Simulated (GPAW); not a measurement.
Write an ASE script for GPAW 26.7.0 that does the following.

```
Task                      : band structure
Functional                : PBEsol
Potentials or basis       : PAW data sets generated in the run's folder for this functional
Cutoff                    : 600 eV
Basis                     : pw
k mesh                    : 7 × 7 × 7
Occupations               : fermi-dirac, width 0.05 eV
Spin                      : spin-orbit coupling, no magnetisation
Maxiter                   : 150
Band path                 : GXMGZRAZ,XR,MA
Band points               : 60
spin axis theta (degrees) : 90
spin axis phi (degrees)   : 45
Soc after scf             : second variation
```

Ti3Ag:

```
Ag Ti
1.0
     4.18700    0.00000    0.00000
     0.00000    4.18700    0.00000
     0.00000    0.00000    3.95000
Ag Ti
1 3
Cartesian
  0.0000 0.0000 0.0000
  2.0935 2.0935 0.0000
  2.0935 0.0000 1.9750
  0.0000 2.0935 1.9750
```

One way to write it, as run:

run.py

```python
import numpy as np
from ase import Atoms
from ase.dft.bandgap import bandgap
from ase.io import write
from ase.units import GPa
from gpaw import GPAW, PW, setup_paths
from gpaw.spinorbit import soc_eigenstates

setup_paths.insert(0, '.')

atoms = Atoms(['Ag', 'Ti', 'Ti', 'Ti'],
              cell=[[4.187, 0.0, 0.0],
                    [0.0, 4.187, 0.0],
                    [0.0, 0.0, 3.95]],
              scaled_positions=[[0.0, 0.0, 0.0],
                                [0.5, 0.5, 0.0],
                                [0.5, 0.0, 0.5],
                                [0.0, 0.5, 0.5]],
              pbc=True)

calc = GPAW(mode=PW(600),
            xc='PBEsol',
            kpts={'size': (7, 7, 7), 'gamma': True},
            occupations={'name': 'fermi-dirac', 'width': 0.05},
            nbands=48,
            convergence={'density': 1e-05, 'energy': 1e-05},
            maxiter=150,
            txt='gpaw.txt')
atoms.calc = calc
energy = atoms.get_potential_energy()
forces = atoms.get_forces()
stress = atoms.get_stress()
calc.write('gs.gpw')
write('result.traj', atoms)
print(f'Energy: {energy:.6f} eV')
print('Forces (eV/A):')
print(forces.round(4))
print('Stress (GPa):', (stress / GPa).round(3))
print('Fermi level:', round(calc.get_fermi_level(), 4), 'eV')
print(f'Gap: {bandgap(calc)[0]:.4f} eV, direct: {bandgap(calc, direct=True)[0]:.4f} eV')

path = atoms.cell.bandpath('GXMGZRAZ,XR,MA', npoints=60, eps=1e-4)
bs_calc = calc.fixed_density(kpts=path, symmetry='off', nbands=67,
                             convergence={'bands': 'CBM+6.0', 'eigenstates': 1e-6}, txt='bands.txt')
bs = bs_calc.band_structure()
bs.write('bs.json')
print(f'Gap on the path: {bandgap(bs_calc)[0]:.4f} eV')

soc = soc_eigenstates(bs_calc, theta=90, phi=45)
np.savetxt('soc_bands.dat', soc.eigenvalues(), fmt='%.4f')
mesh = soc_eigenstates('gs.gpw', theta=90, phi=45)
np.savetxt('soc_mesh.dat', mesh.eigenvalues(), fmt='%.4f')
print('Fermi level with spin-orbit coupling:', round(mesh.fermi_level, 4), 'eV')
```

Potentials or basis: PAW data sets generated in the run's folder for this functional, pw.

Command:

```bash
$ gpaw-setup -f PBEsol Ag Ti
$ OMP_NUM_THREADS=1 python run.py
```

Results of the run:

```json
{
 "Pressure": "-6.2 GPa",
 "Band gap along the path": "none (metal or under the smearing width)"
}
```

Caveat: spin-orbit coupling was added after a scalar SCF, so levels and gaps hold it while energy, forces, pressure and moments don't; this program's spin-orbit splittings come out too wide for heavy elements.

Run time: 3.4 min on 1 thread of Arm Neoverse V1 (shared host), peak memory 0.61 GiB.
